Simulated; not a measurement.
## A point defect in GaAs

All numbers below come from DFT PBEsol, scalar-relativistic, plane waves, PAW. Run with 420 eV cutoff, 3×3×3 k-mesh, Gaussian smearing of 0.02 eV, collinear spin.

Host crystal, relaxed:

```cif
data_structure
_symmetry_space_group_name_H-M 'P 1'
_symmetry_Int_Tables_number 1
_cell_length_a 4.0008
_cell_length_b 4.0008
_cell_length_c 4.0008
_cell_angle_alpha 60.000
_cell_angle_beta 60.000
_cell_angle_gamma 60.000
_cell_volume 45.28
loop_
_atom_site_label
_atom_site_type_symbol
_atom_site_fract_x
_atom_site_fract_y
_atom_site_fract_z
_atom_site_occupancy
Ga1 Ga 0.00000 0.00000 0.00000 1
As1 As 0.75000 0.75000 0.75000 1
```

Supercell of 32 atoms, rows in host cell vectors: 1 1 -3; -3 1 1; 1 1 1. Atoms relax at the host's cell from a start displaced at random by 0.06 Å near the defect, so other minima may exist. The cell is small, so energies carry finite-size errors of tenths of an eV. The host's Kohn–Sham gap is 0.43 eV. Atoms are taken from and returned to the elements' standard states. Charged cells are corrected for image charges with the computed static dielectric tensor (mean 16.2) and aligned with the host's potential at far atoms (alignment terms reach 0.03 eV; the program doubts the alignment in some charges, where it is up to 0.03 eV). No band-filling term is added, and the Fermi level counts from the host's valence band top.

The defect is a foreign atom on a Ga site at (0.000, 0.000, 0.000) of the host cell.

```json
{"charge": "0", "E_f at the valence band top (eV)": "1.64", "over the neutral state (eV)": "0.00", "moment (μB)": "4.00", "largest move (Å)": "0.05", "atoms near the site": "4 As at 2.42 Å"}
{"charge": "-1", "E_f at the valence band top (eV)": "1.90", "over the neutral state (eV)": "0.26", "moment (μB)": "5.00", "largest move (Å)": "0.03", "atoms near the site": "4 As at 2.44 Å"}
```

Among the charges computed the stable one is 0 at the valence band top, changing to -1 at 0.26 eV. In charge 0 the cell has partly filled bands: a level of the defect may be part filled, the carrier may sit in the host's bands, or levels may cross between the k points, so transitions that involve it are doubtful.

Problem. Which element is it? Judge by the nearest distance in charge 0 and covalent radii.
A. Sc
B. O
C. Ta
D. Re
E. Mn

Solution. E. The nearest neighbour is As at 2.42 Å, and the summed covalent radii with As are 2.58 Å for Mn, 1.85 Å for O, 2.70 Å for Re, 2.89 Å for Sc, 2.89 Å for Ta, so Mn fits best. Bonds can miss such sums by a tenth of an ångström or more.

Cost: 3 runs of about 3.2 core-hours in all, on Intel Xeon Processor @ 2.70GHz (shared hosts).